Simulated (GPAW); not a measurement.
Al:

```
Al
1.0
     0.00000    2.02481    2.02481
     2.02481    0.00000    2.02481
     2.02481    2.02481    0.00000
Al
1
Direct
  0.00000 0.00000 0.00000
```

```yaml
Program: GPAW 26.7.0
Task: relaxation of cell and atoms
Functional: RPBE
Dispersion: D3(BJ)
Potentials_or_basis: the program's PAW data sets (release 1.2.1) made for this functional
Cutoff: 600 eV
Basis: pw
k_mesh: 11 × 11 × 11
Occupations: fermi-dirac, width 0.05 eV
Spin: no spin polarisation
```

At the start: pressure -19.0 GPa; volume 16.60 Å³/atom.

**Question.** Where does the relaxation end?

**Answer.** Over 18 steps the energy falls by 215.7 meV/atom and the volume is 13.56 Å³/atom (-18.3 %); space group Fm-3m (No. 225, to 0.05 Å).

The path:
| step | energy change (eV) | largest force (eV/Å) | pressure (GPa) | volume (Å³) |
| --- | --- | --- | --- | --- |
| 1 | 0.0000 | 0.0000 | -18.97 | 16.60 |
| 2 | -0.1021 | 0.0000 | -15.20 | 15.65 |
| 3 | -0.2057 | 0.0000 | -5.36 | 14.11 |
| 4 | -0.1786 | 0.0000 | 12.68 | 12.55 |
| 5 | -0.1856 | 0.0000 | 11.28 | 12.64 |
| 6 | -0.1968 | 0.0000 | 8.74 | 12.82 |
| 7 | -0.2079 | 0.0000 | 5.46 | 13.07 |
| 8 | -0.2147 | 0.0000 | 1.90 | 13.37 |
| 9 | -0.2149 | 0.0000 | -1.51 | 13.69 |
| 10 | -0.2150 | 0.0000 | -1.48 | 13.69 |
| 11 | -0.2150 | 0.0000 | -1.41 | 13.68 |
| 12 | -0.2151 | 0.0000 | -1.32 | 13.67 |
| 13 | -0.2152 | 0.0000 | -1.19 | 13.66 |
| 14 | -0.2153 | 0.0000 | -1.04 | 13.65 |
| 15 | -0.2154 | 0.0000 | -0.86 | 13.63 |
| 16 | -0.2155 | 0.0000 | -0.67 | 13.61 |
| 17 | -0.2156 | 0.0000 | -0.43 | 13.59 |
| 18 | -0.2157 | 0.0000 | -0.16 | 13.56 |

Final structure:
```xyz
1
Lattice="0.0000 1.8927 1.8927 1.8927 0.0000 1.8927 1.8927 1.8927 0.0000" Properties=species:S:1:pos:R:3 pbc="T T T"
Al    0.0000    0.0000    0.0000
```

The cell as given is a measured one (16.60 Å³/atom); RPBE+D3(BJ) puts the equilibrium volume -18.3 % from it, thermal expansion not counted.

Caveat: the real-space grid changes only in steps as the cell moves; the volume moved by over 15 % at a fixed basis, so the end points are rough; the volume moved by -18 % from the deposited cell, more than functionals usually miss; pairwise dispersion overbinds metals, which lowers pressure and volume.

Time and hardware: the RPBE+D3(BJ) cell relaxation behind this took 58 s on one thread of Arm Neoverse V1. The host was shared, so the time is rough.
